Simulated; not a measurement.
Input file:

```yaml
crystal:
  lattice:
    - [3.9966788658, 0.0, 0.0]
    - [0.0, 3.9966788658, 0.0]
    - [0.0, 0.0, 3.9966788658]
  atoms:
    - { symbol: Sr, position: [0.5, 0.5, 0.5] }
    - { symbol: Mo, position: [0.0, 0.0, 0.0] }
    - { symbol: O, position: [0.5, 0.0, 0.0] }
    - { symbol: O, position: [0.0, 0.5, 0.0] }
    - { symbol: O, position: [0.0, 0.0, 0.5] }
basis:
  ecutwfc: 420
kpoints:
  mp_grid: { grid: [10, 10, 10] }
hamiltonian:
  xc: pbesol
scf:
  occupations: { method: gaussian, width: 0.1 }
output:
  forces: true
  stress: true
  eigenvalues: true
relax:
  adjacent_minimum: "off"
  f_tol: 0.005
  max_steps: 50
  cell: { stress_tol: 0.05 }
```

Command:
```bash
dft run input.yaml --threads 2 --pin off --max-ram 5120MiB --backend cpu --events-out ev --progress --plain --runs-dir out
```

Computed with DFT PBEsol, scalar-relativistic, plane waves, PAW.

From the run's log, abridged (final results; tables in files aren't shown):

```
SCF 7 converged in 6 iterations: F = -10077.024640 eV  dr2 = 1.45e-11
SCF converged after 6 iterations
Free energy (F): -10077.024640 eV
Harris-Foulkes:  -10077.024640 eV  (|F-HF|=5.46e-12)
Internal energy: -10077.011033 eV  (E = F + TS)
E sigma→0 (E₀):  -10077.017837 eV
Entropy (-TS):   -0.013608 eV (-2.722 meV/atom)
Fermi energy:    14.045009 eV
--- Per-component energies (eV) ---
  E_band       = -164.337173
  E_kinetic    = 1213.303162
  E_local      = -2628.228420  (includes V_loc(G=0)·N_el)
  E_nonlocal   = 491.551193
  E_hartree    = 862.186829
  E_xc         = -573.969831
  E_vxc        = -672.382656  (∫ρ·V_xc dr)
  E_paw        = -6244.765226  (= ΣΔE_a)
  E_vpaw       = -292.961529  (= ΣTr[D̂ρ^β])
  E_aug_tail   = 0.007351  (compensation charges beyond the density's cutoff)
  E_ewald      = -3197.545600
  E_core_change = 0.449510  (= ΣΔE_core)
  E_smearing   = -0.013608  (= −TS)
--- Forces (eV/Å), atoms counted from 1 ---
  atom   1  Sr     0.00000000     0.00000000     0.00000000
  atom   2  Mo     0.00000000     0.00000000     0.00000000
  atom   3  O      0.00000000     0.00000000     0.00000000
  atom   4  O      0.00000000     0.00000000     0.00000000
  atom   5  O      0.00000000     0.00000000     0.00000000
--- Stress (GPa, compression-positive) ---
       -0.003615       0.000000       0.000000
        0.000000      -0.003615       0.000000
        0.000000       0.000000      -0.003615
  P = ⅓ Tr σ = -0.0036 GPa (-0.036 kbar)
--- Band table (eV; the first three rows and the last of 56) ---
  k-point 0: bands = ["-48.5788", "-22.7970", "-22.7970", "-22.7970", "-21.8377", "-6.6515", "-5.9762", "-5.9762", "-3.8531", "-3.8531", "-3.8531", "8.1272", "8.1272", "8.1272", "9.4173", "9.4173", "9.4173", "10.1060", "10.1060", "10.1060", "12.0139", "12.0139", "12.0139", "15.9193", "15.9193", "16.0619"]
  k-point 1: bands = ["-48.5787", "-22.8070", "-22.7966", "-22.7966", "-21.8341", "-6.6479", "-5.9729", "-5.9446", "-3.8495", "-3.8495", "-3.8004", "7.9271", "8.1045", "8.1045", "9.2339", "9.2339", "9.3338", "9.7376", "10.0346", "10.0346", "12.0328", "12.3576", "12.3576", "15.9234", "16.2094", "16.2335"]
  k-point 2: bands = ["-48.5784", "-22.8329", "-22.7957", "-22.7957", "-21.8249", "-6.6800", "-5.9642", "-5.8031", "-3.8401", "-3.8401", "-3.6708", "7.3302", "8.0447", "8.0447", "8.8309", "8.8309", "9.0642", "9.1288", "9.9410", "9.9410", "12.0831", "13.1033", "13.1033", "15.9280", "16.6341", "16.6865"]
  k-point 55: bands = ["-48.5753", "-22.8772", "-22.8772", "-22.8772", "-21.7838", "-5.1757", "-5.1757", "-5.1757", "-4.1115", "-4.1115", "-4.1115", "5.4514", "5.4514", "5.9302", "6.5155", "6.5155", "6.5155", "10.6023", "10.6023", "10.6023", "15.9035", "15.9035", "15.9035", "17.4602", "17.4602", "17.4602"]
--- Relaxed structure (5 steps of the walk, 5 accepted, 2 SCFs on fresh bases) ---
  F+E_penalty+E_count = -10077.02464041 eV   max|allowed force component| = 1.872e-29 eV/Å   (the final SCF, on the basis selected at the relaxed cell)
  cell:  # Å, volume = 61.6763 Å³
    - [3.95099141, 0.0, 0.0]
    - [0.0, 3.95099141, 0.0]
    - [0.0, 0.0, 3.95099141]
  atoms:
    - { symbol: Sr, position: [0.50000000, 0.50000000, 0.50000000] }
    - { symbol: Mo, position: [0.0, 0.0, 0.0] }
    - { symbol: O, position: [0.50000000, 0.0, 0.0] }
    - { symbol: O, position: [0.0, 0.50000000, 0.0] }
    - { symbol: O, position: [0.0, 0.0, 0.50000000] }
```

The relaxation met its thresholds.

It took 11 s on 2 threads of AMD EPYC 9B14 (Zen 4) (shared host), peak memory 0.47 GiB.

Spin polarisation was left out, and a magnetic state may lie lower.